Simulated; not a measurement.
# Charge transition levels of the F on the O site in ZrO₂, term by term

The calculation used DFT PBE, scalar-relativistic, plane waves, PAW. Settings: 420 eV cutoff, 2×2×2 k-mesh, shifted by half a step, Gaussian smearing of 0.01 eV, collinear spin in charge 0 alone.

Host crystal, relaxed:

```yaml
crystal:
  lattice:
    - [5.32379, 0.00000, 0.00000]
    - [0.00000, 5.09810, 0.00000]
    - [0.00000, 0.00000, 5.12797]
  atoms:
    - { symbol: Zr, position: [0.03060, 0.73424, 0.74990] }
    - { symbol: Zr, position: [0.53060, 0.26576, 0.74990] }
    - { symbol: Zr, position: [0.96940, 0.26576, 0.24990] }
    - { symbol: Zr, position: [0.46940, 0.73424, 0.24990] }
    - { symbol: O, position: [0.22600, 0.46540, 0.50149] }
    - { symbol: O, position: [0.36446, 0.93496, 0.60461] }
    - { symbol: O, position: [0.86446, 0.06504, 0.60461] }
    - { symbol: O, position: [0.72600, 0.53460, 0.50149] }
    - { symbol: O, position: [0.13554, 0.93496, 0.10461] }
    - { symbol: O, position: [0.77400, 0.53460, 0.00149] }
    - { symbol: O, position: [0.63554, 0.06504, 0.10461] }
    - { symbol: O, position: [0.27400, 0.46540, 0.00149] }
```

The F on the O site was set at (0.226, 0.465, 0.501) of the host cell, in a supercell of 48 sites (557 Å³), relaxed at fixed cell in each charge q. In charge -1 some atom moved by up to 0.6 Å, so the relaxed defect can differ in kind from the start: near the site, 2 Zr at 2.14 Å, 1 Zr at 2.29 Å, 1 Zr at 2.30 Å, 1 O at 2.56 Å became 1 Zr at 2.29 Å, 1 Zr at 2.30 Å, 1 Zr at 2.44 Å, 1 Zr at 2.46 Å, 1 O at 2.54 Å, 1 O at 2.55 Å, 1 O at 2.57 Å, 1 O at 2.59 Å, 1 O at 2.60 Å, 1 O at 2.76 Å, 1 O at 2.83 Å (charge -1). The host's Kohn–Sham gap is 3.85 eV and its static dielectric constant 29.0 (mean). For each charge: the supercell's free energy over the neutral one with q electrons exchanged at the valence band top, F(q) − F(0) + qE_v; the image-charge term; and the term that aligns the potential far from the defect with the host's.

```csv
q,F(q) − F(0) + qE_v (eV),image charge (eV),alignment (eV)
+1,-3.867,0.088,-0.013
0,0.000,0.000,0.000
-1,3.624,0.088,-0.048
```

Problem. Add the terms and find the levels between neighbouring charges, ε(q/q′) = [A(q′) − A(q)]/(q − q′), with and without the two corrections.

Solution. A(q): -3.792 eV for +1, 0.000 eV for 0, 3.664 eV for -1.
```csv
level,corrected (eV over E_v),uncorrected (eV)
(+1/0),3.79,3.87
(0/-1),3.66,3.62
```

As a check, a point charge in a simple cubic cell of this volume has q²αe²/(2εL) = 0.086 q² eV (e² = 14.40 eV Å, α = 2.837, L = 8.23 Å); the shape of the real cell and the anisotropy of ε can change it somewhat. The term grows as q², so it pushes donor levels down and acceptor levels up. The program doubts the alignment for q = -1, so levels beside it are uncertain by about that term.

Problem. Which of these charges is lowest with the Fermi level at the valence band top, at mid-gap and at the conduction band bottom?

Solution. The line A(q) + qE_F that lies lowest gives the charge: +1 at E_F = 0.00 eV, +1 at E_F = 1.93 eV, -1 at E_F = 3.85 eV. The level (+1/0) lies above (0/-1), so charge 0 is never the lowest: a negative-U pattern, with a direct (+1/-1) level at 3.73 eV. In charge 0 the cell has partly filled levels, from a carrier spread over the host's bands, a defect level that the small cell broadens into a band, or a degenerate defect level that the symmetric start can't split, so the levels beside it are doubtful. Charges beyond those computed could lie lower near the band edges.

Problem. The neutral defect forms at 1.47 eV with atoms taken from and returned to the elements. What are the formation energies at those three Fermi levels, and what share of sites would hold the defect at 1200 K with E_F at mid-gap, if the host still stood at that temperature?

Solution. E_f = E_f(0) + A(q) + qE_F = -2.33, -0.40, 1.28 eV. With E_f this low the dilute formula fails: the defect would form in large numbers and pin the Fermi level, or these chemical potentials lie outside the host's range of stability. Both elements stand at their elemental potentials, a limit that the host or competing compounds often put out of reach. The small cell and the narrow Kohn–Sham gap leave errors of tenths of an eV or more.

Across most of the gap, fluorine on the oxygen site is lowest in energy as the +1 defect, among the charges computed. This follows from valence: fluoride needs one electron fewer than oxide to close its shell, so substitution leaves one electron over. The F 2p states lie deep, and the surplus electron must enter states derived mainly from the empty Zr 4d shell, which form the conduction band edge. This explains why (+1/0) falls at 3.79 eV in a gap of 3.85 eV, and it suggests a shallow donor rather than a deep trap.

The inverted order of the two levels is weaker evidence. Both lie close to the conduction band, and only 0.13 eV separates them. The large displacements in charge -1 could reflect two electrons trapped on Zr with a lattice distortion, which would favour pairing, but the energies alone don't establish such a state. Nor does donor character by itself imply n-type conduction, since cation vacancies or interstitial oxygen could take up the released electrons.

Time and hardware: 7 of the runs behind this (inputs of 2 to 48 atoms) took 3.8 s to 11 min of wall time each (median 39 s), on 1 to 4 threads of Arm Neoverse V2 or Intel Xeon Platinum 8259CL (Skylake/Cascade Lake), where recorded. Among them: PBE single point, 19 s on 4 threads; PBE relaxation (3 runs), 2 to 11 min each on 4 threads. Launch command of the longest: `dft run input.yaml --threads 4 --pin off --max-ram 10240MiB --backend cpu --events-out ev --progress --plain --runs-dir out`. The times give a sense of scale, and aren't a controlled comparison. Some machines were shared, and the program was a development build.
